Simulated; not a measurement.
# Ac (Fm-3m): notebook

The runs below take Ac through single point, equation of state, with r2SCAN.

All numbers are computed with an electronic-structure code; they aren't measurements. Logs are shortened: lines on timing, memory, paths and dates and some standing lists are left out, and cuts for length are marked.

## (1) The crystal as given

Symmetry: Fm-3m, No. 225, cubic system. Conventional cell: a = 5.311 Å, b = 5.311 Å, c = 5.311 Å, α = 90.00°, β = 90.00°, γ = 90.00°. Ac (site symmetry m-3m) is surrounded by 12 Ac at 3.76 Å.

## (2) Single point, r2SCAN, 35.95 Å³/atom (volume scaled by 0.96)

input.yaml reads:

```yaml
crystal:
  lattice:
    - [0.0, 2.6196104654, 2.6196104654]
    - [2.6196104654, 0.0, 2.6196104654]
    - [2.6196104654, 2.6196104654, 0.0]
  atoms:
    - { symbol: Ac, position: [0.0, 0.0, 0.0] }
hamiltonian:
  xc: r2scan
  pseudopotentials: { kind: paw }
kpoints:
  mp_grid: { grid: [9, 9, 9] }
scf:
  occupations: { method: fermi_dirac, width: 0.05 }
output:
  forces: true
  stress: true
  eigenvalues: true
```

Potentials or basis: built-in PAW earlier set.

Started as:

```sh
> dft run input.yaml --threads 2 --pin off --max-ram 5632MiB --backend cpu --events-out ev --progress --plain --runs-dir out
```

Standard output:

```text
Warning: RAYON_NUM_THREADS=2 ignored (pool sized by the plan → 2); use --threads N
Engine: dft, aarch64-unknown-linux-gnu
Pseudopotentials: kind: paw
Pseudopotential: Ac, paw, valence charge 21, recommended cutoff 590 eV (normal), Ac.paw
Functional definition: r2SCAN
  parameter k0 = 0.174
  parameter k1 = 0.065
  parameter a1 = 4.9479
  exchange = r2scan_x(k0 = k0, k1 = k1, a1 = a1)
  correlation = r2scan_c
Crystal: 1 atoms, lattice volume = 35.953 Å³
Basis set: ecut = 590 eV, 1211 PW (Γ), exchange–correlation on 144×144×144 points (64 copies of the dense FFT grid, shifted against one another)
Bands: 15, of which v1, the nominal top of the filled ones, is band 11 counted from 1 (10 counted from 0)
Symmetry: 48 space group operations
Space group: Fm-3m (ITA 225), of the structure as read, at distance tolerance 3.3e-5 Å
k-points: 35 of 729
Non-local potential: Ac, projectors of the file, l = 0: 3, l = 1: 3, l = 2: 3, l = 3: 3
PAW form: soft (Blöchl's): semilocal exchange-correlation on the pseudo side does not see the compensation charge
PAW frozen core: Ac, regenerated for the run's functional (the file was generated under x = pbe(κ = 0.804, μ = 0.2195149727645171), c = pbe(β = 0.06672455060314922))
PAW one-centre angular grid: Ac, 590 points (default); XC on 224 Gauss nodes
Initial density: superposition of atomic densities (chi_scale 0.1, normalization cell)
Initial wavefunctions: pseudopotential atomic-orbital guess
Functional: x = r2scan, c = r2scan; τ floored in thin density (d = 2e-4 eV/Å³)
iter 1 solved again at ethr=7.02e-4 eV; its pass at ethr=3.10e-3 eV (dr2=1.48e-1 eV) is discarded
SCF iter   1: F=—  HF=-16042.496152 eV  |F-HF|=—  |Δ(HF+E_count)|=         —  Δρ=1.72e-2  dr2=1.47e-1  dr2_τ=3.24e-3  ethr=7.02e-4  ⟨swp⟩=1.1  Hψ=4638  notcnv=0
preconditioner: auto → Kerker (q_TF=auto, 2.494 Å⁻¹)  [metal: Δε(μ)=0.057 eV  Ē_g=13.934 eV  σ=0.050 eV  W_gap=0.27  n_scr=14 (ndim 8)  ℏωp=18.6 eV  f_vac=0.000  D(μ)=1.49/eV (n_scr^D=14)]
SCF iter   2: F=—  HF=-16042.521305 eV  |F-HF|=—  |Δ(HF+E_count)|=   2.52e-2  Δρ=1.08e-2  dr2=5.75e-2  dr2_τ=7.50e-4  ethr=7.02e-4  ⟨swp⟩=3.2  Hψ=900  notcnv=0
SCF iter   3: F=—  HF=-16042.501065 eV  |F-HF|=—  |Δ(HF+E_count)|=   2.02e-2  Δρ=1.83e-3  dr2=1.38e-3  dr2_τ=4.95e-5  ethr=2.74e-4  ⟨swp⟩=3.1  Hψ=993  notcnv=0
SCF iter   4: F=—  HF=-16042.501773 eV  |F-HF|=—  |Δ(HF+E_count)|=   7.07e-4  Δρ=6.36e-4  dr2=7.83e-5  dr2_τ=5.88e-6  ethr=6.57e-6  ⟨swp⟩=2.0  Hψ=809  notcnv=0
SCF iter   5: F=—  HF=-16042.501818 eV  |F-HF|=—  |Δ(HF+E_count)|=   4.54e-5  Δρ=8.09e-5  dr2=1.02e-6  dr2_τ=1.60e-7  ethr=3.73e-7  ⟨swp⟩=2.0  Hψ=684  notcnv=0
SCF iter   6: F=—  HF=-16042.501822 eV  |F-HF|=—  |Δ(HF+E_count)|=   3.30e-6  Δρ=2.35e-5  dr2=1.18e-7  dr2_τ=4.94e-9  ethr=4.76e-10  ⟨swp⟩=9.4  Hψ=3249  notcnv=0
SCF iter   7: F=-16042.501822 eV  HF=-16042.501822 eV  |F-HF|=2.18e-8  |Δ(HF+E_count)|=   2.91e-7  Δρ=6.67e-6  dr2=1.52e-8  dr2_τ=3.99e-10  ethr=4.76e-10  ⟨swp⟩=6.2  Hψ=2297  notcnv=0
SCF 1 converged in 7 iterations: F = -16042.501822 eV  dr2 = 1.52e-8
SCF converged after 7 iterations
Free energy (F): -16042.501822 eV
Harris-Foulkes:  -16042.501822 eV  (|F-HF|=2.18e-8)
Internal energy: -16042.488676 eV  (E = F + TS)
E sigma→0 (E₀):  -16042.495249 eV
Entropy (-TS):   -0.013146 eV (-13.146 meV/atom)
Fermi energy:    16.333562 eV
--- Per-component energies (eV) ---
  E_band       = -586.243528
  E_kinetic    = 398.240764
  E_local      = -3090.281719  (includes V_loc(G=0)·N_el)
  E_nonlocal   = 628.813626
  E_hartree    = 1077.155584
  E_xc         = -604.408381
  E_vxc        = -251.115277  (∫ρ·V_xc dr)
  E_paw        = -11673.773178  (= ΣΔE_a)
  E_vpaw       = -442.390422  (= ΣTr[D̂ρ^β])
  E_aug_tail   = 0.000767  (compensation charges beyond the density's cutoff)
  E_vtau       = 16.180195  (kinetic-family band-sum trace: ∫τ·v_τ [+ j·A + Jᵃ·Aᵃ] dr)
  E_ewald      = -2778.561134
  E_core_change = 0.324996  (= ΣΔE_core)
  E_smearing   = -0.013146  (= −TS)
  E_closure    = -0.000000  (closes the sum)
  Σ components = -16042.501822   (vs F -16042.501822, Δ=0.00e0)
--- Forces (eV/Å), atoms counted from 1 ---
  atom   1  Ac    -0.00000000     0.00000000     0.00000000
  max |Σ_I F_I| component: 2.63e-31 eV/Å
--- Stress (GPa, compression-positive) ---
        7.955539       0.000000      -0.000000
       -0.000000       7.955539       0.000000
        0.000000      -0.000000       7.955539
  P = ⅓ Tr σ = 7.9555 GPa (79.555 kbar)
--- Band table (eV; the first three rows and the last of 35) ---
  k-point 0: bands = ["-59.5437", "-59.5437", "-59.5421", "-59.5421", "-59.5421", "-20.0369", "1.7444", "1.7444", "1.7444", "11.9181", "18.2199", "18.2199", "18.2199", "18.7223", "20.7552"]
  k-point 1: bands = ["-59.5436", "-59.5436", "-59.5420", "-59.5420", "-59.5420", "-20.0067", "1.3648", "1.7049", "1.7049", "12.4716", "17.2776", "18.3594", "18.3594", "19.8216", "20.2845"]
  k-point 2: bands = ["-59.5436", "-59.5436", "-59.5419", "-59.5417", "-59.5417", "-19.9291", "0.5280", "1.6071", "1.6071", "13.5280", "16.9454", "18.4509", "18.4509", "19.6960", "20.0422"]
  k-point 34: bands = ["-59.5438", "-59.5432", "-59.5416", "-59.5412", "-59.5404", "-19.6883", "-0.1277", "0.1892", "0.8177", "15.2432", "16.5848", "17.2319", "18.8528", "21.2989", "21.3336"]
```

Wall time 2.8 s (2 threads of Arm Neoverse V1, shared host); peak memory 0.54 GiB.

Results:

| Item | Value |
| --- | --- |
| Free energy | -16042.5018 eV |
| Pressure | 8.0 GPa |
| Band gap on the k mesh | none (metal or under the smearing width) |

Caveat: the magnetic or orbital state may not be the lowest; spin-orbit coupling is left out, which moves the levels of the heavy elements; the PAW data sets come from PBE, with cores solved anew for the run's functional, which leaves a small shift of forces and pressure.

## (3) Single point, r2SCAN, 36.70 Å³/atom (volume scaled by 0.98)

input.yaml, as its differences from that of step 2:

```diff
@@ -2,5 +2,5 @@
   lattice:
-    - [0.0, 2.6196104654, 2.6196104654]
-    - [2.6196104654, 0.0, 2.6196104654]
-    - [2.6196104654, 2.6196104654, 0.0]
+    - [0.0, 2.6376773153, 2.6376773153]
+    - [2.6376773153, 0.0, 2.6376773153]
+    - [2.6376773153, 2.6376773153, 0.0]
   atoms:
```

Potentials or basis: built-in PAW earlier set.

Started as:

```sh
> dft run input.yaml --threads 2 --pin off --max-ram 5632MiB --backend cpu --events-out ev --progress --plain --runs-dir out
```

Wall time 3 s (2 threads of Arm Neoverse V1, shared host); peak memory 0.55 GiB.

Results (log left out):

```yaml
Free_energy: -16042.5370 eV
Pressure: 7.1 GPa
Band_gap_on_the_k_mesh: none (metal or under the smearing width)
```

Caveat: the magnetic or orbital state may not be the lowest; spin-orbit coupling is left out, which moves the levels of the heavy elements; the PAW data sets come from PBE, with cores solved anew for the run's functional, which leaves a small shift of forces and pressure.

## (4) Single point, r2SCAN, 37.45 Å³/atom

input.yaml, as its differences from that of step 3:

```diff
@@ -2,5 +2,5 @@
   lattice:
-    - [0.0, 2.6376773153, 2.6376773153]
-    - [2.6376773153, 0.0, 2.6376773153]
-    - [2.6376773153, 2.6376773153, 0.0]
+    - [0.0, 2.6555, 2.6555]
+    - [2.6555, 0.0, 2.6555]
+    - [2.6555, 2.6555, 0.0]
   atoms:
```

Started as:

```sh
> dft run input.yaml --threads 2 --pin off --max-ram 5632MiB --backend cpu --events-out ev --progress --plain --runs-dir out
```

Run time: 3 s. Hardware: 2 threads of Arm Neoverse V1, shared host; peak memory 0.53 GiB.

Results (log left out):

```yaml
Free_energy: -16042.5683 eV
Pressure: 6.3 GPa
Band_gap_on_the_k_mesh: none (metal or under the smearing width)
```

Caveat: the magnetic or orbital state may not be the lowest; spin-orbit coupling is left out, which moves the levels of the heavy elements; the PAW data sets come from PBE, with cores solved anew for the run's functional, which leaves a small shift of forces and pressure.

## (5) Single point, r2SCAN, 38.20 Å³/atom (volume scaled by 1.02)

input.yaml, as its differences from that of step 4:

```diff
@@ -2,5 +2,5 @@
   lattice:
-    - [0.0, 2.6555, 2.6555]
-    - [2.6555, 0.0, 2.6555]
-    - [2.6555, 2.6555, 0.0]
+    - [0.0, 2.6730866052, 2.6730866052]
+    - [2.6730866052, 0.0, 2.6730866052]
+    - [2.6730866052, 2.6730866052, 0.0]
   atoms:
```

Started as:

```sh
> dft run input.yaml --threads 2 --pin off --max-ram 5632MiB --backend cpu --events-out ev --progress --plain --runs-dir out
```

Wall time 2.9 s (2 threads of Arm Neoverse V1, shared host); peak memory 0.55 GiB.

Results (log left out):

| Quantity | Value |
| --- | --- |
| Free energy | -16042.5960 eV |
| Pressure | 5.6 GPa |
| Band gap on the k mesh | none (metal or under the smearing width) |

Caveat: the magnetic or orbital state may not be the lowest; spin-orbit coupling is left out, which moves the levels of the heavy elements; the PAW data sets come from PBE, with cores solved anew for the run's functional, which leaves a small shift of forces and pressure.

## (6) Single point, r2SCAN, 38.95 Å³/atom (volume scaled by 1.04)

input.yaml, as its differences from that of step 5:

```diff
@@ -2,5 +2,5 @@
   lattice:
-    - [0.0, 2.6730866052, 2.6730866052]
-    - [2.6730866052, 0.0, 2.6730866052]
-    - [2.6730866052, 2.6730866052, 0.0]
+    - [0.0, 2.6904447968, 2.6904447968]
+    - [2.6904447968, 0.0, 2.6904447968]
+    - [2.6904447968, 2.6904447968, 0.0]
   atoms:
```

Potentials or basis: built-in PAW earlier set.

Started as:

```sh
> dft run input.yaml --threads 2 --pin off --max-ram 5632MiB --backend cpu --events-out ev --progress --plain --runs-dir out
```

It took 3.1 s on 2 threads of Arm Neoverse V1, shared host; peak memory 0.55 GiB.

The run converged. Its results:

```
Free energy            : -16042.6204 eV
Pressure               : 4.9 GPa
Band gap on the k mesh : none (metal or under the smearing width)
```

Caveat: the magnetic or orbital state may not be the lowest; spin-orbit coupling is left out, which moves the levels of the heavy elements; the PAW data sets come from PBE, with cores solved anew for the run's functional, which leaves a small shift of forces and pressure.

## (7) Single point, r2SCAN, 39.70 Å³/atom (volume scaled by 1.06)

input.yaml, as its differences from that of step 6:

```diff
@@ -2,5 +2,5 @@
   lattice:
-    - [0.0, 2.6904447968, 2.6904447968]
-    - [2.6904447968, 0.0, 2.6904447968]
-    - [2.6904447968, 2.6904447968, 0.0]
+    - [0.0, 2.7075818499, 2.7075818499]
+    - [2.7075818499, 0.0, 2.7075818499]
+    - [2.7075818499, 2.7075818499, 0.0]
   atoms:
```

Started as:

```sh
> dft run input.yaml --threads 2 --pin off --max-ram 5632MiB --backend cpu --events-out ev --progress --plain --runs-dir out
```

Wall time 3.1 s (2 threads of Arm Neoverse V1, shared host); peak memory 0.55 GiB.

It converged, with:

| Quantity | Value |
| --- | --- |
| Free energy | -16042.6418 eV |
| Pressure | 4.3 GPa |
| Band gap on the k mesh | none (metal or under the smearing width) |

Caveat: the magnetic or orbital state may not be the lowest; spin-orbit coupling is left out, which moves the levels of the heavy elements; the PAW data sets come from PBE, with cores solved anew for the run's functional, which leaves a small shift of forces and pressure.

## (8) Equation of state, r2SCAN

Potentials or basis: built-in PAW.

No new run: the results of the series are fitted here.

What came out:

```yaml
Equilibrium_volume: outside the volumes run
```

Energy against volume, from the lowest point:
```tsv
volume (Å³/atom)	energy (meV/atom)
35.953	139.96
36.702	104.77
37.451	73.47
38.201	45.78
38.950	21.39
39.699	0.00
```

Caveat: the magnetic or orbital state may not be the lowest; the PAW data sets were made with another functional, which shifts forces and pressure a little; spin-orbit coupling is left out, which moves the levels of the heavy elements.
